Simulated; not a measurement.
RbAlH₈N₄: ⁸⁷Rb nuclear quadrupole resonance

Cell: a Materials Project structure (computed, not necessarily an observed phase).

Space group P4/n:1 (No. 85); a = 7.6870, c = 5.1266 Å.

```
site  Wyckoff  site symmetry       x       y       z
  Rb       2c            4..  0.5000  0.0000  0.5766
  Al       2a           -4..  0.5000  0.5000  0.0000
  H5       8g              1  0.6663  0.2341  0.1716
  H6       8g              1  0.3787  0.3638  0.5937
   N       8g              1  0.6664  0.5880  0.7671
```

One atom of each set is listed.

Method: Kohn–Sham DFT, PBE, plane waves and PAW, scalar-relativistic, 420 eV cutoff, Γ-centred 4×4×6 k-points, Fermi–Dirac smearing 0.02 eV.

⁸⁷Rb: I = 3/2, Q = 133.5 mb (year-2017 value). Static lattice, zero field.

Q: At which frequencies do the ⁸⁷Rb NQR lines lie?

A: For I = 3/2 there is one line, ν = (|C_Q|/2)(1 + η²/3)^½.

```tsv
site	atoms	V_zz (10²¹ V/m²)	C_Q (MHz)	η	line frequencies (MHz)
Rb	2	1.43	4.63	0.00	2.32
```

Q: And for ⁸⁵Rb (I = 5/2, Q = 276.0 mb) on Rb?

A: C_Q scales with Q to 9.57 MHz, with lines at 1.44, 2.87 MHz.

An axis of threefold or higher order runs through Rb, so V_zz lies along it and η is zero.

Without spin–orbit coupling (the program notes it for Rb) the gradients can shift by some per cent, and by up to a factor of two, as the program warns.

A run of the calculation behind this (28 atoms in its input) took 45 s of wall time on one thread of Arm Neoverse V1. The command was `dft run input.yaml --threads 1 --pin off --max-ram 2560MiB --backend cpu --events-out ev --progress --plain --runs-dir out`. The host was shared, and the program was a development build.
